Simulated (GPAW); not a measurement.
V:

```
CELL_PARAMETERS angstrom
-1.51435 1.51435 1.51435
1.51435 -1.51435 1.51435
1.51435 1.51435 -1.51435
ATOMIC_POSITIONS crystal
V 0.00000 0.00000 0.00000
```

```yaml
Program: GPAW 26.7.0
Task: relaxation of cell and atoms
Functional: PBE
Dispersion: D3(BJ)
Potentials_or_basis: GPAW PAW data sets (gpaw-data 1.2.1)
Cutoff: 600 eV
Basis: pw
k_mesh: 12 × 12 × 12
Occupations: fermi-dirac, width 0.05 eV
Spin: collinear spin, ferromagnetic start
Starting_moments: "[2.0] μB"
```

At the start: pressure -12.2 GPa; volume 13.89 Å³/atom.

**Question.** How do energy, volume and symmetry change on relaxing?

**Answer.** Over 7 steps the energy falls by 38.5 meV/atom and the volume is 12.93 Å³/atom (-6.9 %); space group Im-3m (No. 229, to 0.05 Å); moment 0.00 μB per cell.

The path:
| step | energy change (eV) | largest force (eV/Å) | pressure (GPa) | volume (Å³) |
| --- | --- | --- | --- | --- |
| 1 | 0.0000 | 0.0000 | -12.20 | 13.89 |
| 2 | -0.0264 | 0.0000 | -7.17 | 13.46 |
| 3 | -0.0377 | 0.0000 | 1.99 | 12.80 |
| 4 | -0.0379 | 0.0000 | 1.76 | 12.82 |
| 5 | -0.0382 | 0.0000 | 1.31 | 12.85 |
| 6 | -0.0384 | 0.0000 | 0.71 | 12.89 |
| 7 | -0.0385 | 0.0000 | 0.04 | 12.93 |

Final structure:
```yaml
crystal:
  lattice:
    - [-1.47863, 1.47863, 1.47863]
    - [1.47863, -1.47863, 1.47863]
    - [1.47863, 1.47863, -1.47863]
  atoms:
    - { symbol: V, position: [0.00000, 0.00000, 0.00000] }
```

Caveat: each step starts from the last one's moments, so a moment once lost doesn't come back; the real-space grid changes only in steps as the cell moves; pairwise dispersion overbinds metals, which lowers pressure and volume.

Run time: the PBE+D3(BJ) cell relaxation behind this took 80 s of wall time on one thread of Arm Neoverse V2. The host was shared with other jobs, which can slow a run.
